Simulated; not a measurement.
# SrAl4: do energies and stresses tell the same story?

Theory: DFT PBE, scalar-relativistic, plane waves, PAW.

Plane waves to 420 eV, a k mesh through Γ of 12×12×12 on the computed 5-atom cell and Gaussian smearing (0.10 eV); no spin polarisation.

Relaxed cell: I4/mmm, a = 4.459 Å, b = 4.459 Å, c = 11.258 Å, α = 90.00°, β = 90.00°, γ = 90.00°, 5 atoms in the primitive cell.

Energies at zero smearing and pressures from the stress tensor, at volumes with shape and atoms relaxed:
```csv
V (Å³/atom),E − E(first) (meV/atom),P (GPa)
19.696,0.00,8.85
20.368,-31.29,6.11
21.039,-51.82,3.75
21.711,-63.14,1.73
22.382,-66.60,0.00
23.053,-63.39,-1.47
23.725,-54.48,-2.74
24.620,-35.08,-4.15
```

**Question.** Check P = −dE/dV between neighbouring volumes, and get the bulk modulus from the pressures alone.

**Answer.** With 1 eV/Å³ = 160.2 GPa:
```tsv
middle V (Å³/atom)	−ΔE/ΔV (GPa)	mean P (GPa)
20.032	7.465	7.484
20.703	4.901	4.932
21.375	2.700	2.738
22.046	0.825	0.864
22.718	-0.765	-0.736
23.389	-2.126	-2.106
24.173	-3.471	-3.445
```

The two differ by 0.04 GPa at most. The mean of two end pressures misses the average over a step by about ΔV² P″/12, up to 0.03 GPa here; with that taken off 0.02 GPa remains. Around V = 22.382 Å³/atom, the two neighbours give B = −V ΔP/ΔV = 22.382 × 3.20 / 1.343 = 53.3 GPa, against B0 = 53.1 GPa from the Birch–Murnaghan fit of the energies.

Wall-clock times with 5 atoms in the input, where recorded: PBE fixed-volume relaxation (7 runs), 26 to 39 s each; PBE cell relaxation, 37 s; PBE single point, 81 s. They ran on one thread of Intel Xeon 6975P-C (Granite Rapids). This isn't a like-for-like benchmark. The hosts were shared, and the program was a development build.
